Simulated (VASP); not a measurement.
# KNbO3: single point with LDA

The system is KNbO3.

```xyz
5
Lattice="4.0292 0.0000 0.0000 0.0000 4.0292 0.0000 0.0000 0.0000 4.0292" Properties=species:S:1:pos:R:3 pbc="T T T"
Nb    2.0146    2.0146    2.0146
K     0.0000    0.0000    0.0000
O     2.0146    2.0146    0.0000
O     2.0146    0.0000    2.0146
O     0.0000    2.0146    2.0146
```

Measurements of this composition are mostly on another form, of space group No. 38.

```
Program                : VASP 6.6.1
Task                   : single point
Functional             : LDA
Potentials or basis    : VASP PAW LDA potentials, release 54 (Nb_sv, K_sv, O)
Cutoff                 : 520 eV
k mesh                 : 7 × 7 × 7
Occupations            : gaussian, width 0.02 eV
Spin                   : no spin polarisation
Further INCAR settings : ALGO = Normal; EDIFF = 1.00e-06
```

The pressure is -10.0 GPa. The band gap on the k mesh is 1.48 eV, indirect (least direct gap 2.09 eV).

Levels at points of the mesh, in eV from the valence-band top:
```csv
k point,band 17,band 18,band 19,band 20,band 21,band 22,band 23,band 24
"(0.00, 0.00, 0.00)",-0.99,-0.61,-0.61,-0.61,1.48,1.48,1.48,5.33
```

Run time: 17 s on 1 thread of Intel(R) Xeon(R) 6975P-C (Granite Rapids), with other jobs on the host, peak memory 0.17 GiB.

Caveat: an odd mesh through Γ misses points on the zone boundary, where band edges often lie. As with any semilocal functional, this LDA gap is likely too small.
